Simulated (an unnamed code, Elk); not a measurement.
# Pb by two all-electron programs

```
CELL_PARAMETERS angstrom
0.00000 3.43900 3.43900
3.43900 0.00000 3.43900
3.43900 3.43900 0.00000
ATOMIC_POSITIONS crystal
Pb 0.00000 0.00000 0.00000
Pb 0.25000 0.25000 0.25000
```

Atom numbers follow the list: Pb1, Pb2.

The conventional cell has a = 6.878 Å, b = 6.878 Å, c = 6.878 Å, α = 90.00°, β = 90.00°, γ = 90.00°. Pb (atom 1) is surrounded by 4 Pb at 2.98 Å.

Structure from Materials Project entry mp-1247117 (possibly hypothetical), not relaxed further.

No spin–orbit coupling, which matters for the heavy atoms here.

All numbers are computed: DFT, PBE, all-electron LAPW, scalar-relativistic (unnamed code); DFT, PBE, all-electron APW+lo, Dirac cores, scalar-relativistic bands (Elk 11.2.3 with local patches).

For LAPW: a Γ-centred 8×8×8 k mesh, Fermi–Dirac smearing of 0.05 eV, basis error target 0.25 meV/atom, no spin polarisation. Elk uses a Γ-centred 7×7×7 k mesh, Fermi–Dirac smearing of 0.0272 eV, R·Kmax = 8 on the mean sphere radius, lmax = 10.

Levels are in eV from the Fermi level of each run, named by the unnamed code's filling and matched by band index.

Task: Give the gap or its absence and band levels at some symmetry points as each program finds them.

Result: Gap: none: bands cross the Fermi level, a metal.
| quantity | unnamed code | Elk | difference |
| --- | --- | --- | --- |
| third level below zero at Γ (0.000, 0.000, 0.000) | -16.729 | -16.614 | +0.115 |
| highest filled level at Γ (0.000, 0.000, 0.000) | -3.956 | -3.926 | +0.030 |
| lowest empty level at Γ (0.000, 0.000, 0.000) | 0.345 | 0.390 | +0.045 |
| third level below zero at K (0.375, 0.375, 0.750) | -8.101 | -8.068 | +0.033 |
| highest filled level at K (0.375, 0.375, 0.750) | -1.694 | -1.651 | +0.043 |
| lowest empty level at K (0.375, 0.375, 0.750) | 0.937 | 0.990 | +0.053 |
| third empty level at K (0.375, 0.375, 0.750) | 5.138 | 5.194 | +0.056 |
| third level below zero at L (0.500, 0.500, 0.500) | -1.007 | -0.960 | +0.047 |
| highest filled level at L (0.500, 0.500, 0.500) | -0.803 | -0.760 | +0.043 |
| lowest empty level at L (0.500, 0.500, 0.500) | 3.476 | 3.529 | +0.053 |
| third empty level at L (0.500, 0.500, 0.500) | 5.401 | 5.477 | +0.076 |

Task: How closely do the listed levels (all under 8 eV) agree, and where least?

Result: On average within 54 meV; the largest difference is 115 meV, for the third level below zero at Γ (0.000, 0.000, 0.000). Mesh, smearing or basis can differ between the runs, so the differences give a measure of numerical error and don't rank the programs.

Wall-clock with 2 atoms in the input: unnamed code, 49 s on one thread of Arm Neoverse V1. The hosts were shared with other jobs. The unnamed code was a development build.
